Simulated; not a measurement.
Trial inputs on HBr

All trials start from this input:

```yaml
crystal:
  lattice:
    - [0.0, 2.82, 3.0315]
    - [2.7775, 0.0, 3.0315]
    - [2.7775, 2.82, 0.0]
  atoms:
    - { symbol: H, position: [0.0, 0.0, 0.0] }
    - { symbol: Br, position: [0.5, 0.5, 0.5] }
basis:
  ecutwfc: 420
kpoints:
  mp_grid: { grid: [8, 8, 8] }
hamiltonian:
  xc: pbe
scf:
  occupations: { method: gaussian, width: 0.1 }
output:
  forces: true
  stress: true
  eigenvalues: true
```

Command:

```bash
dft run input.yaml --threads 1 --pin off --max-ram 1331MiB --backend cpu --events-out ev --progress --plain --runs-dir out
```

The run converges in 7 SCF iterations on 95 irreducible k-points: pressure -7.04 GPa, no gap.

Settings here are deliberately varied, not converged. Each trial's input is given as a difference from the reference's; energies are extrapolated to zero smearing where there is one, and pressure is positive in compression. Charged cells sit in a uniform background, and their pressures hang on that convention.

Trial 1:

```diff
 kpoints:
-  mp_grid: { grid: [8, 8, 8] }
+  mp_grid: { kspacing: 0.41 }
 scf:
+  max_iter: 30
+  convergence: { dr2_threshold: "1e-9 eV" }
+magnetization:
+  spin_polarized: true
+  initial_magnetization: 1.0
```

The run converges in 21 SCF iterations on 27 irreducible k-points: energy 4.78 meV per atom above the reference, pressure -6.90 GPa, no gap, cell moment -0.02 μB. It warns that the starting moments were lost; that the SCF threshold is loose for the stress.

Trial 2:

```diff
 basis:
-  ecutwfc: 420
+  ecutwfc: "23 Ry"
 kpoints:
-  mp_grid: { grid: [8, 8, 8] }
+  mp_grid: { grid: [4, 4, 4] }
 scf:
+  mixing: { beta: 0.25 }
+  max_iter: 88
```

The run converges in 10 SCF iterations on 18 irreducible k-points: energy 14.9 meV per atom above the reference, pressure -7.01 GPa, no gap. It warns that the cutoff lies under the recommended one, 420 eV for these potentials.

Trial 3:

```diff
+total_charge: -0.1
 kpoints:
-  mp_grid: { grid: [8, 8, 8] }
+  mp_grid: { kspacing: 0.45 }
 scf:
+  mixing: { algorithm: broyden, ndim: 12 }
+  max_iter: 68
+accuracy: low
```

The run converges in 6 SCF iterations on 27 irreducible k-points: pressure -6.73 GPa (with the neutralising background of the charged cell), no gap.

Trial 4:

```diff
 kpoints:
-  mp_grid: { grid: [8, 8, 8] }
+  mp_grid: { kspacing: 0.7 }
 scf:
+  max_iter: 60
```

The run converges in 7 SCF iterations on 8 irreducible k-points: energy 70.8 meV per atom above the reference, pressure -5.72 GPa.

Trial 5:

```diff
 basis:
+  ecutrho_ratio: 3
```

The run converges in 7 SCF iterations on 95 irreducible k-points: the reference's energy to 0.01 meV per atom, pressure -7.04 GPa, no gap. It warns that the density cutoff lies under the recommended one.

Trial 6:

```diff
 basis:
-  ecutwfc: 420
+  ecutwfc: "9 Ha"
+magnetization:
+  spin_polarized: true
+  initial_magnetization: 3.0
```

The run converges in 24 SCF iterations on 95 irreducible k-points: energy 129 meV per atom above the reference, pressure -7.04 GPa (unreliable at so low a cutoff), no gap, cell moment 0.00 μB. It warns that the cutoff lies under the recommended one, 420 eV for these potentials; that the starting moments were lost.

Trial 7:

```diff
 kpoints:
-  mp_grid: { grid: [8, 8, 8] }
+  mp_grid: { kspacing: 0.43 }
 scf:
+  convergence: { dr2_threshold: "1e-2 eV" }
```

The run converges in 6 SCF iterations on 27 irreducible k-points: energy 6.57 meV per atom above the reference, pressure -7.03 GPa, no gap. It warns that the SCF threshold is loose for the forces; that the SCF threshold is loose for the stress.

Trial 8:

```diff
 kpoints:
-  mp_grid: { grid: [8, 8, 8] }
+  mp_grid: { kspacing: 1.4 }
 scf:
+  max_iter: 40
```

The run converges in 13 SCF iterations on 5 irreducible k-points: energy 400 meV per atom above the reference, pressure -3.45 GPa, no gap.

Trial 9:

```diff
 basis:
-  ecutwfc: 420
+  ecutwfc: 500
+  precision: f64
 kpoints:
-  mp_grid: { grid: [8, 8, 8] }
+  mp_grid: { kspacing: 0.68 }
 hamiltonian:
-  xc: pbe
+  xc: r2scan
 scf:
+  max_iter: 300
```

The run converges in 6 SCF iterations on 8 irreducible k-points: pressure -6.66 GPa.

Trial 10 (origin moved):

```diff
 crystal:
   atoms:
-    - { symbol: H, position: [0.0, 0.0, 0.0] }
-    - { symbol: Br, position: [0.5, 0.5, 0.5] }
+    - { symbol: H, position: [0.163, 0.335, 0.503] }
+    - { symbol: Br, position: [0.663, 0.835, 1.003] }
+magnetization:
+  spin_polarized: true
+  initial_magnetization: 5.0
+  spin_locking: { lock_magnetization: hard }
```

The run converges in 10 SCF iterations on 95 irreducible k-points: energy 7.39 eV per atom above the reference, pressure 9.28 GPa, no gap, cell moment 5.00 μB. It warns that the SCF threshold is loose for the stress.

Trial 11 (volume scaled):

```diff
 crystal:
   lattice:
-    - [0.0, 2.82, 3.0315]
-    - [2.7775, 0.0, 3.0315]
-    - [2.7775, 2.82, 0.0]
+    - [0.0, 3.1696542382, 3.4073783061]
+    - [3.1218846265, 0.0, 3.4073783061]
+    - [3.1218846265, 3.1696542382, 0.0]
 basis:
-  ecutwfc: 420
+  ecutwfc: "19 Ha"
 hamiltonian:
-  xc: pbe
+  xc: pbesol
+  dispersion: d3bj
 scf:
-  occupations: { method: gaussian, width: 0.1 }
+  occupations: { method: cold, width: 0.013 }
+  convergence: { dr2_threshold: "1e-5 eV" }
```

The run converges in 5 SCF iterations on 95 irreducible k-points: pressure -6.06 GPa, no gap. It warns that the SCF threshold is loose for the forces; that the SCF threshold is loose for the stress.

Trial 12:

```diff
 hamiltonian:
-  xc: pbe
+  xc: pbesol
```

The run converges in 8 SCF iterations on 95 irreducible k-points: pressure -8.44 GPa, no gap.

Wall-clock times with 2 atoms in the input: PBE single point (10 runs), 0.97 to 14 s each; PBEsol single point, 3.8 s; r2SCAN single point, 3.9 s; PBEsol+D3(BJ) single point, 7.8 s. They ran on one thread (processor not recorded). Each time covers all that its run computed. The program was a development build.
